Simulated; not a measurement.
Runs of the program on Si. Symmetry: P6_3/mmc, No. 194, hexagonal system. The conventional cell has a = 3.831 Å, b = 3.831 Å, c = 6.333 Å, α = 90.00°, β = 90.00°, γ = 120.00°. Si (site symmetry 3m) is surrounded by 4 Si at 2.35 to 2.37 Å. This isn't the form of Si at room conditions, which is diamond.

```tsv
task	level	potentials or basis	k mesh	cutoff (eV)	smearing	basis error allowed	mesh quality	gap on the mesh (eV)	V0 of scaled cells (Å³/atom)	B0 (GPa)	largest force (eV/Å)
single point	PBE	all-electron LAPW, scalar-relativistic	5 × 5 × 2	197	fermi-dirac 0.03 eV	0.002 eV/atom	coarse	0.54	-	-	(a)
equation of state	r2SCAN	all-electron LAPW, scalar-relativistic	8 × 8 × 4	-	fermi-dirac 0.05 eV	0.002 eV/atom	not flagged	-	20.16	97	-
dielectric tensor	PBE	all-electron PAW datasets made for the crystal	8 × 8 × 4	200	fixed	-	not flagged	0.42	-	-	-
equation of state	PBEsol	all-electron LAPW, scalar-relativistic	8 × 8 × 4	-	fermi-dirac 0.05 eV	0.002 eV/atom	not flagged	-	20.02	(b)	-
phonons	PBE	all-electron LAPW, scalar-relativistic	8 × 8 × 4	216	fermi-dirac 0.05 eV	0.002 eV/atom	not flagged	0.42	-	-	0.01
```

Alike in all rows: no spin polarisation; cell as given.

Question: Estimate the missing entries.

Answer: (a) 0.05; (b) 94.

Caveats: some runs use coarse meshes; the cell was scaled at fixed shape and fractional positions, which overstates the stiffness of a crystal with free parameters, most of all of layers and chains (some runs); an odd mesh through Γ misses points on the zone boundary, where band edges often lie (some runs); the gap is small at this level, which inflates the dielectric constant (some runs).

The runs don't all hold the same shells in valence.

Cost: 5 timed runs behind this took 2.3 to 44 s of wall time each (median 14 s), on 2 threads of AMD EPYC 7R43 (Zen 3) or AMD EPYC 9R45 (Zen 5). Of these: PBE single point (4 atoms), 2.3 s; PBEsol equation of state (4 atoms), 12 s; r2SCAN equation of state (4 atoms), 14 s; PBE phonon run, 44 s. The times give a sense of scale, and aren't a controlled comparison. The hosts were shared with other jobs. The program was a development build.
